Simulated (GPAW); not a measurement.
The system is GaP.

```
CELL_PARAMETERS angstrom
3.84172 0.00000 0.00000
-1.92086 3.32703 0.00000
0.00000 0.00000 6.33293
ATOMIC_POSITIONS crystal
Ga 0.33333 0.66667 0.00005
Ga 0.66667 0.33333 0.50005
P 0.33333 0.66667 0.37395
P 0.66667 0.33333 0.87395
```

Measurements of this composition are mostly on another form, of space group No. 216.

Base run:

```yaml
Program: GPAW 26.7.0
Functional: GLLB-SC
Potentials_or_basis: the program's PAW data sets (release 1.2.1) made for this functional
Cutoff: 600 eV
Basis: pw
k_mesh: 6 × 6 × 3
Occupations: fermi-dirac, width 0.05 eV
Spin: no spin polarisation
```

Its results: band gap on the k mesh with the derivative discontinuity 2.24 eV.

Problem. The run is repeated on the same cell with these changes: functional from GLLB-SC to RPBE; spin from no spin polarisation to spin-orbit coupling, no magnetisation. What comes out?

Solution. Band gap on the k mesh 1.48 eV, direct.

Several settings changed at once, so the effect can't be laid on one alone.

Caveats: the GLLB-SC gap is the Kohn-Sham gap of the path plus the derivative discontinuity (some runs); a model potential gives levels but no total energy (some runs); an odd mesh through Γ misses points on the zone boundary, where band edges often lie (some runs); spin-orbit coupling was added after a scalar SCF, so levels and gaps hold it while energy, forces, pressure and moments don't (some runs); this program's spin-orbit splittings come out too wide for heavy elements (some runs).

Wall time of the runs with 4 atoms in the input: GLLB-SC band structure, 60 s; RPBE band structure, 64 s. They ran on one thread of Arm Neoverse V1. This isn't a like-for-like benchmark. The hosts were shared with other jobs, which can slow a run.
